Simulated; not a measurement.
SiO2: nudged elastic band, switching between two relaxed distorted structures

All numbers below come from DFT LDA, scalar-relativistic, plane waves, PAW. Settings: plane waves to 420 eV, k-mesh 6×6×4 (Γ-centred), Gaussian smearing 0.05 eV. No spin polarisation.

3 inner image(s), climbing off, force tolerance 0.05 eV/Å, at most 60 iterations, fixed cell.

Time: 2.6 min on 2 threads of Oxide Virtual Turin-like Processor (Zen 5) (shared host), peak memory 1 GiB.

Command:
```bash
dft run input.yaml --threads 2 --pin off --max-ram 5120MiB --backend cpu --events-out ev --progress --plain --runs-dir out
```

Input:
```yaml
crystal:
  lattice:
    - [5.0386983975, 0.0, 0.0]
    - [-2.5193491987, 4.3636408142, 0.0]
    - [0.0, 0.0, 5.5248549769]
  atoms:
    - { symbol: Si, position: [0.0, 0.4858159019, 0.3333333333] }
    - { symbol: Si, position: [0.5141840981, 0.5141840981, 0.6666666667] }
    - { symbol: Si, position: [0.4858159019, 0.0, 0.0] }
    - { symbol: O, position: [0.58204862, 0.8200885458, 0.8099868676] }
    - { symbol: O, position: [0.8200885458, 0.58204862, 0.5233464658] }
    - { symbol: O, position: [0.7619600742, 0.1799114542, 0.1900131324] }
    - { symbol: O, position: [0.41795138, 0.2380399258, 0.8566797991] }
    - { symbol: O, position: [0.2380399258, 0.41795138, 0.4766535342] }
    - { symbol: O, position: [0.1799114542, 0.7619600742, 0.1433202009] }
basis:
  ecutwfc: 420
kpoints:
  mp_grid: { grid: [6, 6, 4] }
hamiltonian:
  xc: lda
scf:
  occupations: { method: gaussian, width: 0.05 }
output:
  forces: true
neb:
  images: 3
  f_tol: 0.05
  max_iterations: 60
  order_check: false
  final_atoms:
    - { symbol: Si, position: [0.0, 0.5141846401, 0.3333333333] }
    - { symbol: Si, position: [0.4858153599, 0.4858153599, 0.6666666667] }
    - { symbol: Si, position: [0.5141846401, 0.0, 0.0] }
    - { symbol: O, position: [0.5820487578, 0.7619596616, 0.8566799089] }
    - { symbol: O, position: [0.7619596616, 0.5820487578, 0.4766534244] }
    - { symbol: O, position: [0.8200890962, 0.2380403384, 0.1433200911] }
    - { symbol: O, position: [0.4179512422, 0.1799109038, 0.8099867577] }
    - { symbol: O, position: [0.1799109038, 0.4179512422, 0.5233465756] }
    - { symbol: O, position: [0.2380403384, 0.8200890962, 0.1900132423] }
  climbing: false
```

Output (its end):
```
...
  energies are F+E_penalty+E_count in eV, relative to image 0
  image s (Å)  Δ vs image 0  max|band force component| (eV/Å)
      0    0.0000      0.000000                                 —
      1    0.2474      0.010521                          1.417e-2
  *   2    0.4948      0.018965                          1.930e-3
      3    0.7422      0.010520                          1.424e-2
      4    0.9895      0.000000                                 —
  highest-image geometry (image 2):
  cell:  # Å, volume = 121.4754 Å³
    - [5.0386983975, 0.0, 0.0]
    - [-2.5193491987, 4.3636408142, 0.0]
    - [0.0, 0.0, 5.5248549769]
  atoms:
    - { symbol: Si, position: [-1.040255547396507e-6, 0.4999975287278483, 0.33333234171713383] }
    - { symbol: Si, position: [0.49999788778495446, 0.5000030753834815, 0.6666708278442549] }
    - { symbol: Si, position: [0.5000027706226715, -4.493441612201325e-7, -3.166978786281003e-6] }
    - { symbol: O, position: [0.5844003201129851, 0.7921997355196791, 0.8333329668509799] }
    - { symbol: O, position: [0.7922020063030202, 0.5844006011375008, 0.49999885948875206] }
    - { symbol: O, position: [0.792205205457508, 0.207802556983084, 0.16666750091336696] }
    - { symbol: O, position: [0.4155983651509165, 0.20780059421448974, 0.8333333594257702] }
    - { symbol: O, position: [0.20779672257969486, 0.41560183316191596, 0.49999977865462064] }
    - { symbol: O, position: [0.2077977622437966, 0.7921945242161614, 0.16666753208390706] }
```

Self-consistency was reached.

Final band:

| image | s (Å) | ΔE (eV) |
| --- | --- | --- |
| 0 | 0.000 | 0.000 |
| 1 | 0.247 | 0.011 |
| 2 | 0.495 | 0.019 |
| 3 | 0.742 | 0.011 |
| 4 | 0.990 | 0.000 |

Highest image over the start 0.019 eV, over the end 0.019 eV. The order of the saddle wasn't checked, and a path that keeps a symmetry can read too high. Without a climbing image the barrier can read too low.

By iteration:

```tsv
iteration	largest band force component (eV/Å)	highest image (eV)
1	0.107	0.022
2	0.091	0.021
3	0.127	0.019
4	0.159	0.019
5	0.014	0.019
```

Images of the last band (Å, true forces in eV/Å):

```xyz
9
Lattice="5.039 0.000 0.000 -2.519 4.364 0.000 0.000 0.000 5.525" Properties=species:S:1:pos:R:3:forces:R:3 pbc="T T T" image=0 dE_eV=0.0000
Si   -1.224    2.120    1.842   -0.003    0.006    0.000
Si    1.295    2.244    3.683   -0.003   -0.006    0.000
Si    2.448    0.000    0.000    0.007    0.000    0.000
O     0.867    3.579    4.475   -0.004    0.000    0.003
O     2.666    2.540    2.891    0.002   -0.003   -0.003
O     3.386    0.785    1.050   -0.004    0.000   -0.003
O     1.506    1.039    4.733    0.002    0.004   -0.003
O     0.146    1.824    2.633    0.002    0.003    0.003
O    -1.013    3.325    0.792    0.002   -0.003    0.002
9
Lattice="5.039 0.000 0.000 -2.519 4.364 0.000 0.000 0.000 5.525" Properties=species:S:1:pos:R:3:forces:R:3 pbc="T T T" image=1 dE_eV=0.0105
Si   -1.242    2.151    1.842    0.001    0.002    0.000
Si    1.277    2.212    3.683   -0.002   -0.004    0.000
Si    2.484    0.000    0.000   -0.001    0.000    0.000
O     0.911    3.520    4.539   -0.023    0.013   -0.011
O     2.593    2.549    2.827    0.025   -0.012    0.009
O     3.430    0.844    0.986   -0.023   -0.013    0.010
O     1.535    0.971    4.669    0.000    0.028    0.010
O     0.073    1.815    2.698    0.023    0.014   -0.010
O    -0.984    3.393    0.856   -0.001   -0.029   -0.009
9
Lattice="5.039 0.000 0.000 -2.519 4.364 0.000 0.000 0.000 5.525" Properties=species:S:1:pos:R:3:forces:R:3 pbc="T T T" image=2 dE_eV=0.0190
Si   -1.260    2.182    1.842   -0.001    0.000    0.000
Si    1.260    2.182    3.683    0.001   -0.001   -0.002
Si    2.519    0.000    0.000   -0.001    0.000    0.001
O     0.949    3.457    4.604    0.000    0.000    0.000
O     2.519    2.550    2.762   -0.001    0.000    0.001
O     3.468    0.907    0.921   -0.001   -0.001   -0.001
O     1.571    0.907    4.604    0.000    0.000    0.000
O     0.000    1.814    2.762    0.001    0.000    0.001
O    -0.949    3.457    0.921    0.001    0.001   -0.001
9
Lattice="5.039 0.000 0.000 -2.519 4.364 0.000 0.000 0.000 5.525" Properties=species:S:1:pos:R:3:forces:R:3 pbc="T T T" image=3 dE_eV=0.0105
Si   -1.277    2.212    1.842    0.001   -0.002    0.000
Si    1.242    2.151    3.683    0.001    0.003    0.000
Si    2.555    0.000    0.000   -0.001    0.000    0.000
O     0.984    3.393    4.669    0.000   -0.027    0.010
O     2.446    2.549    2.698   -0.023   -0.014   -0.010
O     3.503    0.971    0.856    0.001    0.029   -0.009
O     1.608    0.844    4.539    0.023   -0.013   -0.010
O    -0.073    1.815    2.827   -0.026    0.013    0.009
O    -0.911    3.520    0.986    0.023    0.012    0.010
9
Lattice="5.039 0.000 0.000 -2.519 4.364 0.000 0.000 0.000 5.525" Properties=species:S:1:pos:R:3:forces:R:3 pbc="T T T" image=4 dE_eV=0.0000
Si   -1.295    2.244    1.842    0.003   -0.006    0.000
Si    1.224    2.120    3.683    0.003    0.006    0.000
Si    2.591    0.000    0.000   -0.007    0.000    0.000
O     1.013    3.325    4.733   -0.002   -0.004   -0.002
O     2.373    2.540    2.633   -0.002   -0.003    0.003
O     3.532    1.039    0.792   -0.002    0.003    0.002
O     1.653    0.785    4.475    0.004    0.000    0.003
O    -0.146    1.824    2.891   -0.002    0.003   -0.002
O    -0.867    3.579    1.050    0.004    0.000   -0.003
```